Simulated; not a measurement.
**PdRh: band structure with PBEsol**

Crystal: PdRh.

```xyz
2
Lattice="1.3792 0.7963 4.4952 -1.3792 0.7963 4.4952 0.0000 -1.5926 4.4952" Properties=species:S:1:pos:R:3 pbc="T T T"
Pd    0.0000    0.0000    0.0000
Rh    0.0000    0.0000    6.7429
```

The cell comes from a database or a generator and needn't be the stable form of this composition.

- Program: an electronic-structure code
- Task: band structure
- Functional: PBEsol
- Potentials or basis: all-electron PAW datasets made for the crystal
- Cutoff: 260 eV (chosen from the basis error)
- k mesh: 11 × 11 × 11
- Occupations: fermi-dirac, width 0.05 eV
- Spin: no spin polarisation

```yaml
Pressure: -11.7 GPa
Band_gap_along_the_path: none (metal or under the smearing width)
```

Stress tensor (GPa, compression positive):
```
-12.05   0.00   0.00
  0.00 -12.05   0.00
  0.00   0.00 -11.11
```

Levels at the corners of the path, in eV from the Fermi level:
| point | band 13 | band 14 | band 15 | band 16 | band 17 | band 18 | band 19 | band 20 | band 21 | band 22 |
| --- | --- | --- | --- | --- | --- | --- | --- | --- | --- | --- |
| Γ | -2.86 | -2.81 | -2.81 | -1.16 | -1.16 | 0.27 | 0.27 | 0.77 | 7.51 | 15.63 |
| L | -2.68 | -2.16 | -1.94 | -1.17 | -0.19 | 0.71 | 3.47 | 3.99 | 8.90 | 9.46 |
| B1 | -2.89 | -2.47 | -1.47 | -1.33 | -0.20 | 0.18 | 6.15 | 6.39 | 7.52 | 7.63 |

Run time: 110 s on 1 thread of Intel(R) Xeon(R) Processor @ 2.50GHz (Skylake/Cascade Lake) (shared host), peak memory 0.73 GiB.
